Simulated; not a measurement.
Runs of the program on BeSe. It takes space group F-43m (No. 216, cubic). The conventional cell has a = 5.070 Å, b = 5.070 Å, c = 5.070 Å, α = 90.00°, β = 90.00°, γ = 90.00°. Se (site symmetry -43m) is surrounded by 4 Be at 2.20 Å. Be (site symmetry -43m) is surrounded by 4 Se at 2.20 Å.

| level | gap on the mesh (eV) | pressure (GPa) | relaxed volume (Å³/atom) |
| --- | --- | --- | --- |
| BLYP | 3.07 | 0.0 | 18.01 |
| RPBE | 2.91 | 0.0 | (b) |
| PBEsol | (c) | 0.0 | 16.86 |
| LDA | 2.49 | 0.0 | 16.40 |
| revPBE | (a) | 0.0 | 17.71 |

Alike in all rows: task relaxation of cell and atoms; potentials or basis all-electron LAPW, scalar-relativistic; no spin polarisation; cell relaxed; k mesh 9 × 9 × 9; smearing fermi-dirac 0.05 eV; basis error allowed 0.001 eV/atom.

Q: Fill in the values left out.

A: (a) 2.87; (b) 17.82; (c) 2.55.

Caveats: an odd mesh through Γ misses points on the zone boundary, where band edges often lie.

A k mesh can miss the band edges, and the runs leave out spin-orbit coupling on Se.

Runs at the PBE level aren't shown here.

Timing: 5 timed runs behind this (inputs of 2 atoms) took 43 to 66 s of wall time each (median 62 s), on one thread of AMD EPYC (Zen 3). For example: LDA cell relaxation, 43 s; revPBE cell relaxation, 66 s. This isn't a like-for-like benchmark. The hosts were shared with other jobs. The program was a development build.
